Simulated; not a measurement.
Ideal shear of a crystal plane in Zn$_{2}$SeS

Computed with DFT PBEsol, scalar-relativistic, plane waves, PAW. The runs took a 420 eV cutoff, a Γ-centred 8×8×2 mesh and Gaussian smearing (0.05 eV). No spin polarisation. Energies are free energies at this smearing, counted from the undisturbed cell; pressure is positive in compression.

Zero of the scan (relaxed at this level; it needn't be the usual structure):

```xyz
12
Lattice="-1.9420 -3.3636 0.0000 1.9420 -3.3636 0.0000 0.0000 0.0000 19.0518" Properties=species:S:1:pos:R:3 pbc="T T T"
Zn    0.0000    0.0000   14.8025
Zn    0.0000   -2.2424    2.1013
Zn    0.0000   -4.4849    8.4519
Zn    0.0000    0.0000    5.1311
Zn    0.0000   -2.2424   11.4817
Zn    0.0000   -4.4849   17.8323
Se    0.0000    0.0000    7.5712
Se    0.0000   -2.2424   13.9218
Se    0.0000   -4.4849    1.2206
S     0.0000    0.0000   17.1183
S     0.0000   -2.2424    4.4171
S     0.0000   -4.4849   10.7677
```

The cut lies on the cell's a–b face, a (0 0 -1) plane (indices in the standard cell, whose axes needn't be the Cartesian ones shown) of area 13.06 Å², between layers 2.44 Å apart. Vector c is tilted by f times 1·a + 1·b (length 6.727 Å) with the atoms' Cartesian places fixed: one unrelaxed fault a cell. The traction is dγ/du, the slope of γ against the slip u in Å.

| f | γ (mJ/m²) | traction (GPa) |
| --- | --- | --- |
| 0.0000 | 0 | 0.0 |
| 0.0833 | 113 | 4.3 |
| 0.1667 | 486 | 8.7 |
| 0.2500 | 982 | 7.7 |
| 0.3333 | 1214 | 0.0 |
| 0.4167 | 1053 | -4.5 |
| 0.5000 | 829 | -2.9 |
| 0.5833 | 756 | 0.1 |
| 0.6667 | 780 | 0.0 |
| 0.7500 | 677 | -3.9 |
| 0.8333 | 377 | -5.9 |

Question: Read off the first barrier and the stress needed to climb it, and compare with Frenkel's sinusoid.

Answer: The first sampled maximum lies at f = 0.333, a slip of 2.24 Å, with γ ≈ 1214 mJ/m², which stands in for the unstable fault energy γ_us, and the steepest sampled slope before it is 8.7 GPa. A sinusoid γ = γ_us sin²(πu/λ) with its maximum there has λ = 4.48 Å and a largest slope πγ_us/λ = 8.5 GPa (1 mJ/m² per Å = 0.01 GPa). The stand-in is too high: a rotation axis of order three or more passes through this point, so the curvature is the same in every direction of the plane and the point is a peak of the γ-surface, which slip goes round.

Question: Is there a metastable fault on this line?

Answer: The samples dip to a local minimum of 756 mJ/m² at f = 0.583. It lies off the rotation axes, between two maxima that lie on them, so it is most likely the pass between two peaks of the γ-surface: a saddle for slip across the line, a better estimate of γ_us, and no metastable fault.

The cut is rigid; relaxing the faces lowers these energies and usually the stresses.

Cost: 11 runs of about 13 core-minutes in all, on AMD EPYC 7B13 (Zen 3) (shared hosts).